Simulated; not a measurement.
Turn this script for the program through its Python package into the input file that the command-line program reads.

The cells in order, each with its output:

In [1]:
```python
import dft
import numpy as np
from pymatgen.core import Structure
from scipy.ndimage import map_coordinates
```

In [2]:
```python
structure = (
    dft.Lattice.of((4.07708, 0.0, 0.0), (0.0, 4.07708, 0.0), (0.0, 0.0, 5.34656))
    .atom("Cd", (0.5, 0.5, 0.5))
    .atom("Cl", (0.0, 0.5, 0.23115))
    .atom("Cl", (0.5, 0.0, 0.76885))
)
```

In [3]:
```python
# high-symmetry points in fractions of the reciprocal vectors
path = [
    ("G", (0.0, 0.0, 0.0)),
    ("X", (0.0, 0.5, 0.0)),
    ("M", (0.5, 0.5, 0.0)),
    ("G", (0.0, 0.0, 0.0)),
    ("Z", (0.0, 0.0, 0.5)),
]
setup = (
    structure.calculation()
    .functional("LDA")
    .basis(10 * dft.Ha)
    .kpoints(3, 3, 2)
    .occupations("Fixed")  # no smearing
    .scf(tolerance=1e-05, max_iterations=60)
    .band_structure([point for _, point in path], intervals=6)
    .scf(extra_bands=8)
    .density()  # keep the density on its grid
)
done = setup.run(threads=1)
summary = done.report

done.lattice.cell_ang
```
```text
DeckWarning: basis.ecutwfc = 272.11386245988 eV is below the records' recommended 420 eV, and the density's cutoff is lower with it unless basis.ecutrho_ratio is high enough to keep the records' density cutoff: compare with a run at a higher cutoff
```
Out [3]:
```text
array([[4.07708, 0.     , 0.     ],
       [0.     , 4.07708, 0.     ],
       [0.     , 0.     , 5.34656]])
```

In [4]:
```python
for key in ("converged", "n_iterations", "n_electrons", "n_kpoints", "n_pw", "n_symmetry_ops", "free_energy_ev", "fermi_energy_ev"):
    print(f"{key:18s} {summary[key]}")
```
```text
converged          True
n_iterations       6
n_electrons        34.0
n_kpoints          6
n_pw               903
n_symmetry_ops     8
free_energy_ev     -10208.149593700937
fermi_energy_ev    1.8443283637528616
```

In [5]:
```python
final = Structure(done.lattice.cell_ang, [s.symbol for s in done.lattice.sites], [s.position_frac for s in done.lattice.sites])
# smooth valence density along the shortest bond of atom 0
rho = done.density()
total = sum(channel.density_e_per_ang3 for channel in rho.channels[:2])
grid_cell = np.asarray(rho.fft_grid_basis) @ done.lattice.cell_ang
partner = min(final.get_neighbors(final[0], 5.0), key=lambda n: n.nn_distance)
line = np.linspace(final[0].coords, partner.coords, 11)
points = (line @ np.linalg.inv(grid_cell)) * rho.dims
values = map_coordinates(total, points.T, order=3, mode="grid-wrap")
print(f"from {final[0].specie} to {partner.specie}, {partner.nn_distance:.3f} A")
for t, value in zip(np.linspace(0, partner.nn_distance, 11), values):
    print(f"{t:7.3f} A  {value:9.4f} e/A^3")
```
```text
from Cd to Cl, 2.494 A
  0.000 A    26.4829 e/A^3
  0.249 A    20.3802 e/A^3
  0.499 A     9.3570 e/A^3
  0.748 A     2.5747 e/A^3
  0.998 A     0.6327 e/A^3
  1.247 A     0.4134 e/A^3
  1.497 A     0.6505 e/A^3
  1.746 A     1.2980 e/A^3
  1.995 A     1.7804 e/A^3
  2.245 A     0.7392 e/A^3
  2.494 A    -0.2315 e/A^3
```

In [6]:
```python
bands = done.band_structure()
fermi = bands.fermi_energy_ev
print(f"zero of the bands: {fermi:.3f} eV, the Fermi level found on the SCF mesh")
levels = bands.channels[0].eigenvalues_ev - fermi
filled = round(summary["n_electrons"]) // 2
valence, conduction = levels[:, filled - 1], levels[:, filled]
print("k (fractions)              top valence  bottom conduction (eV)")
for k, lo, hi in zip(bands.kpoints_frac, valence, conduction):
    print(f"{k[0]:7.3f} {k[1]:7.3f} {k[2]:7.3f} {lo:12.3f} {hi:13.3f}")
print(f"on this path: least direct gap {np.min(conduction - valence):.3f} eV, least gap {conduction.min() - valence.max():.3f} eV")
```
```text
zero of the bands: 1.844 eV, the Fermi level found on the SCF mesh
k (fractions)              top valence  bottom conduction (eV)
  0.000   0.000   0.000        0.000         2.704
  0.000   0.083   0.000       -0.010         2.872
  0.000   0.167   0.000       -0.038         3.277
  0.000   0.250   0.000       -0.083         3.765
  0.000   0.333   0.000       -0.141         4.236
  0.000   0.417   0.000       -0.195         4.601
  0.000   0.500   0.000       -0.220         4.745
  0.083   0.500   0.000       -0.254         4.831
  0.167   0.500   0.000       -0.332         5.021
  0.250   0.500   0.000       -0.407         5.195
  0.333   0.500   0.000       -0.444         5.309
  0.417   0.500   0.000       -0.450         5.381
  0.500   0.500   0.000       -0.448         5.414
  0.417   0.417   0.000       -0.450         5.338
  0.333   0.333   0.000       -0.426         5.068
  0.250   0.250   0.000       -0.330         4.514
  0.167   0.167   0.000       -0.187         3.752
  0.083   0.083   0.000       -0.053         3.030
  0.000   0.000   0.000        0.000         2.704
  0.000   0.000   0.083       -0.020         2.796
  0.000   0.000   0.167       -0.069         3.045
  0.000   0.000   0.250       -0.144         3.387
  0.000   0.000   0.333       -0.232         3.751
  0.000   0.000   0.417       -0.304         4.055
  0.000   0.000   0.500       -0.335         4.183
on this path: least direct gap 2.704 eV, least gap 2.704 eV
```

`input.yaml`:
```yaml
crystal:
  lattice:
    - [4.07708, 0.0, 0.0]
    - [0.0, 4.07708, 0.0]
    - [0.0, 0.0, 5.34656]
  atoms:
    - { symbol: Cd, position: [0.5, 0.5, 0.5] }
    - { symbol: Cl, position: [0.0, 0.5, 0.23115] }
    - { symbol: Cl, position: [0.5, 0.0, 0.76885] }
basis:
  ecutwfc: 272.1138624599
kpoints:
  mp_grid: { grid: [3, 3, 2] }
  band_path:
    path:
      - [0.0, 0.0, 0.0]
      - [0.0, 0.5, 0.0]
      - [0.5, 0.5, 0.0]
      - [0.0, 0.0, 0.0]
      - [0.0, 0.0, 0.5]
    npoints: 6
hamiltonian:
  xc: lda
scf:
  max_iter: 60
  n_extra_bands: 8
  convergence: { dr2_threshold: 1.0e-05 }
  occupations: { method: fixed }
output:
  write_density: true
```

Launched from the shell:
```console
$ dft run input.yaml --threads 1 --pin off --max-ram 3072MiB --backend cpu --events-out ev --progress --plain --runs-dir out
Warning: basis.ecutwfc = 272.1138624599 eV is below the records' recommended 420 eV, and the density's cutoff is lower with it unless basis.ecutrho_ratio is high enough to keep the records' density cutoff: compare with a run at a higher cutoff
scf.n_extra_bands = 8 over 17 filled bands (N_el = 34.0): the run solves 25 bands
Engine: dft, aarch64-unknown-linux-gnu
Pseudopotentials: kind: paw
Pseudopotential: Cd, paw, valence charge 20, recommended cutoff 420 eV (normal), Cd.paw
Pseudopotential: Cl, paw, valence charge 7, recommended cutoff 420 eV (normal), Cl.paw
Functional definition: SPW92
  exchange = slater_x
  correlation = pw_c
Crystal: 3 atoms, lattice volume = 88.874 Å³
Basis set: ecut = 272.1138624599 eV, 903 PW (Γ)
Bands: 25, of which v1, the nominal top of the filled ones, is band 17 counted from 1 (16 counted from 0)
Symmetry: 8 space group operations
Space group: P-4m2 (ITA 115), of the structure as read, at distance tolerance 4.5e-5 Å
k-points: 6 of 18
Non-local potential: Cd, projectors of the file, l = 0: 3, l = 1: 2, l = 2: 2, l = 3: 1
Non-local potential: Cl, projectors of the file, l = 0: 2, l = 1: 2, l = 2: 2
PAW form: soft (Blöchl's): semilocal exchange-correlation on the pseudo side does not see the compensation charge
PAW frozen core: Cd, regenerated for the run's functional, and the local potential with it (the file was generated under x = pbe(κ = 0.804, μ = 0.2195149727645171), c = pbe(β = 0.06672455060314922))
PAW frozen core: Cl, regenerated for the run's functional, and the local potential with it (the file was generated under x = pbe(κ = 0.804, μ = 0.2195149727645171), c = pbe(β = 0.06672455060314922))
PAW one-centre angular grid: Cd, 590 points (default); XC on 64 Gauss nodes
PAW one-centre angular grid: Cl, 110 points (default); XC on 64 Gauss nodes
Initial density: superposition of atomic densities (neutral atoms: chi_scale 0, normalization atom), corrected by the library's trained network
Initial wavefunctions: pseudopotential atomic-orbital guess
Functional: x = slater, c = lda
SCF iter   1: F=—  HF=-10208.194413 eV  |F-HF|=—  |Δ(HF+E_count)|=         —  Δρ=1.34e-2  dr2=9.45e-2  ethr=1.77e-3  ⟨swp⟩=5.0  Hψ=576  notcnv=0  defer=35
preconditioner: auto → Resta (q_TF=auto, 2.325 Å⁻¹)  ε∞=3.1  [insulator: Δε(μ)=2.594 eV  Ē_g=13.932 eV  n_scr=18 (ndim 8)  ℏωp=20.1 eV  f_vac=0.191  ε∞_Penn≈3.1]
SCF iter   2: F=—  HF=-10208.151926 eV  |F-HF|=—  |Δ(HF+E_count)|=   4.25e-2  Δρ=3.33e-3  dr2=7.99e-3  ethr=2.78e-4  ⟨swp⟩=2.0  Hψ=306  notcnv=0  defer=36
SCF iter   3: F=—  HF=-10208.149719 eV  |F-HF|=—  |Δ(HF+E_count)|=   2.21e-3  Δρ=1.32e-3  dr2=9.51e-4  ethr=2.35e-5  ⟨swp⟩=3.0  Hψ=253  notcnv=0  defer=36
SCF iter   4: F=—  HF=-10208.149589 eV  |F-HF|=—  |Δ(HF+E_count)|=   1.29e-4  Δρ=2.19e-4  dr2=6.70e-5  ethr=2.80e-6  ⟨swp⟩=2.0  Hψ=151  notcnv=0  defer=36
iter 5 did not close the SCF: its close was put off for the readings that it lacked (scf_convergence_deferred on its scf_iter line)
SCF iter   5: F=-10208.149593 eV  HF=-10208.149591 eV  |F-HF|=2.24e-6  |Δ(HF+E_count)|=   1.07e-6  Δρ=6.39e-5  dr2=5.59e-6  ethr=1.97e-7  ⟨swp⟩=2.3  Hψ=194  notcnv=0  defer=36
SCF iter   6: F=-10208.149594 eV  HF=-10208.149594 eV  |F-HF|=7.17e-8  |Δ(HF+E_count)|=   3.11e-6  Δρ=1.22e-5  dr2=1.13e-7  ethr=1.64e-8  ⟨swp⟩=7.0  Hψ=788  notcnv=0
SCF 1 converged in 6 iterations: F = -10208.149594 eV  dr2 = 1.13e-7
  greatest PAW one-centre occupation: 1.001 electrons in one spin orbital (limit 2), on the Cd atom at site 0 (counted from 0), in its partial waves of l = 1
NSCF: frozen V_eff on 25 k-points
SCF converged after 6 iterations
Free energy (F): -10208.149594 eV
Harris-Foulkes:  -10208.149594 eV  (|F-HF|=7.17e-8)
Internal energy: -10208.149594 eV  (E = F + TS)
E sigma→0 (E₀):  -10208.149594 eV
Fermi energy:    1.844328 eV
--- Per-component energies (eV) ---
  E_band       = -639.589636
  E_kinetic    = 830.621842
  E_local      = -5142.305275  (includes V_loc(G=0)·N_el)
  E_nonlocal   = 97.712875
  E_hartree    = 2288.523986
  E_xc         = -385.780523
  E_vxc        = -462.285500  (∫ρ·V_xc dr)
  E_paw        = -5198.419054  (= ΣΔE_a)
  E_vpaw       = -540.378373  (= ΣTr[D̂ρ^β])
  E_aug_tail   = 0.000826  (compensation charges beyond the density's cutoff)
  E_ewald      = -2699.651822
  E_core_change = 1.147552  (= ΣΔE_core)
  E_smearing   = -0.000000  (= −TS)
  E_closure    = 0.000000  (closes the sum)
  Σ components = -10208.149594   (vs F -10208.149594, Δ=0.00e0)
--- Band table (eV; the first three rows and the last of 6) ---
  k-point 0: bands = ["-98.5696", "-59.6722", "-59.6491", "-59.6491", "-11.5124", "-11.0950", "-4.8764", "-4.8764", "-4.6543", "-4.5706", "-4.4307", "-0.6580", "0.5078", "0.5078", "1.7502", "1.8443", "1.8443", "4.5480", "7.5866", "9.7945", "11.2154", "11.2154", "12.7691", "13.3480", "15.4429"]
  k-point 1: bands = ["-98.5709", "-59.6769", "-59.6514", "-59.6514", "-11.3043", "-11.3008", "-4.9008", "-4.9008", "-4.6738", "-4.6312", "-4.4334", "-0.4253", "0.8045", "0.8045", "0.9838", "1.5096", "1.5096", "6.0270", "7.4716", "10.7838", "11.2212", "11.3628", "11.3628", "12.8125", "13.5171"]
  k-point 2: bands = ["-98.5698", "-59.6734", "-59.6502", "-59.6479", "-11.3510", "-11.1385", "-4.8609", "-4.8028", "-4.5380", "-4.4928", "-4.4264", "-1.0955", "0.1586", "0.8152", "0.9183", "1.1897", "1.7038", "6.0803", "8.9043", "9.3727", "11.3296", "11.8007", "11.9891", "12.7747", "13.9942"]
  k-point 5: bands = ["-98.5696", "-59.6723", "-59.6489", "-59.6486", "-11.1838", "-11.1795", "-4.7729", "-4.5967", "-4.5707", "-4.4563", "-4.3715", "-1.3726", "-0.3862", "0.4564", "0.5535", "1.2344", "1.4534", "7.1894", "9.2991", "9.6136", "10.6736", "11.3328", "12.3539", "13.2891", "13.6691"]
```

Reading the output:
- The settings weren't tested for convergence.
- The cutoff lies under the one recommended for these potentials.
- Along an axis with an odd division the mesh misses the point at one half; a gap read on a finite mesh is an upper bound on this functional's gap.
- Semilocal gaps usually lie well under measured ones.
- The Fermi level of a run with fixed occupations marks the highest occupied state on its mesh, not mid-gap.
- Energy and stress may still move on a finer k-point mesh.
- The zero of the levels is a convention of the potentials, so an absolute Fermi energy is no work function.
- The fields are valence quantities on the plane-wave grid; their values near the nuclei depend on the potentials.
- The structure comes from a database of computed cells and needn't be a stable or known phase.
- Gaps and levels are Kohn-Sham values on a finite set of k-points, without spin-orbit coupling.
- Warnings are shown shortened and without file and line.
- Finished in 2.6 s on 1 thread of Arm Neoverse V2 (shared host), peak memory 0.36 GiB.

(Lines on the test bed's own set-up are left out of the output.)
